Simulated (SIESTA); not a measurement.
The system is LaSe.

```
CELL_PARAMETERS angstrom
0.00000 3.03000 3.03000
3.03000 0.00000 3.03000
3.03000 3.03000 0.00000
ATOMIC_POSITIONS crystal
La 0.00000 0.00000 0.00000
Se 0.50000 0.50000 0.50000
```

| Quantity | Value |
| --- | --- |
| Program | SIESTA 5.4.2 |
| Task | relaxation of cell and atoms |
| Functional | RPBE |
| Potentials or basis | PseudoDojo 0.4 standard (PBE files) |
| Basis | DZP (energy shift 0.002 Ry; radii capped at 9.5 bohr) |
| Grid cutoff | 800 Ry |
| Energy shift | 0.002 Ry |
| k mesh | 8 × 8 × 8 |
| Occupations | fermi-dirac, width 0.05 eV |
| Spin | no spin polarisation |

At the start: pressure 7.3 GPa; volume 27.82 Å³/atom.

Q: Where does the relaxation end?

A: Over 4 steps the energy falls by 57.9 meV/atom and the volume is 30.68 Å³/atom (+10.3 %); space group Fm-3m (No. 225, to 0.05 Å).

The path:
| step | energy change (eV) | largest force (eV/Å) | pressure (GPa) | volume (Å³) |
| --- | --- | --- | --- | --- |
| 1 | 0.0000 | 0.0000 | 7.28 | 55.64 |
| 2 | -0.0557 | 0.0000 | 4.81 | 57.16 |
| 3 | -0.1134 | 0.0000 | 0.87 | 60.53 |
| 4 | -0.1157 | 0.0000 | 0.07 | 61.36 |

Final structure:
```
La Se
1.0
     0.00042    3.13070    3.13070
     3.13070    0.00042    3.13070
     3.13070    3.13070    0.00042
La Se
1 1
Cartesian
  0.0000 0.0000 0.0000
  3.1309 3.1309 3.1309
```

Caveat: semicore shells carry a single zeta, which can move pressures by several GPa and volumes by a few percent; the potentials were made for another functional, which shifts forces and pressure; the volume moved by +10 % from the deposited cell, more than functionals usually miss; the basis of atomic orbitals isn't converged, which shifts pressures, moduli and gaps.

Cost: the RPBE cell relaxation behind this (2 atoms in its input) needed 3.5 min of wall time on one thread of Arm Neoverse V1. The host was shared with other jobs.
